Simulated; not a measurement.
# V2H: enthalpy against pressure

V2H, C2/m, a = 4.423 Å, b = 2.932 Å, c = 4.427 Å, β = 97.2°. The structure is a COD entry; whether it is the stable form wasn't checked. The program: r2SCAN, PAW, 500 eV, Γ-centred 18×18×10 mesh on 3 atoms, Gaussian smearing 0.10 eV; no spin polarisation. Cell and atoms are relaxed at each pressure, and no other structure is tried, so the rows at high pressure may lie past a change of phase. y is the enthalpy over the state at zero pressure; there V0 = 9.493 Å³/atom. The pressures are the targets, met within 0.01 GPa.

```
P (GPa) y (eV/atom)
   -1.0      -0.0594
    0.0       0.0000
    1.0       0.0591
    4.0       0.2347
   12.0       0.6916
   25.0       1.4040
   50.0            ?
   90.0       4.5879
```

Q: Fit y = c1 P + c2 P² + c3 P³ to the other rows, say what c1 and c2 mean, and predict the missing value.

A: Least squares on the rows shown. y = 0.059149 P − 0.00013071 P² + 4.4332×10⁻⁷ P³. Since dH/dP = V, c1 is V0: 0.059149 eV/GPa × 160.2 = 9.476 Å³ against 9.493; c2 = −V0/(2B0) gives B0 = 226 GPa, where a Birch–Murnaghan fit to the volumes of the same runs (not shown) gives 204 GPa: a cubic over this range folds the higher terms into c2. At P = 50.0 the fit asked for gives 2.6861 eV/atom. The run gave 2.6918 eV/atom, so the fit is 0.0057 eV/atom too low, 0.12 % of the span of the series, against an rms of 0.0001 eV/atom on the fitted rows. With a term in P⁴ added, a fit to the same known rows predicts 2.6953 eV/atom, a smaller miss on the other side.

Cost: 8 runs of about 32 core-minutes in all, on Arm Neoverse V1 (shared hosts).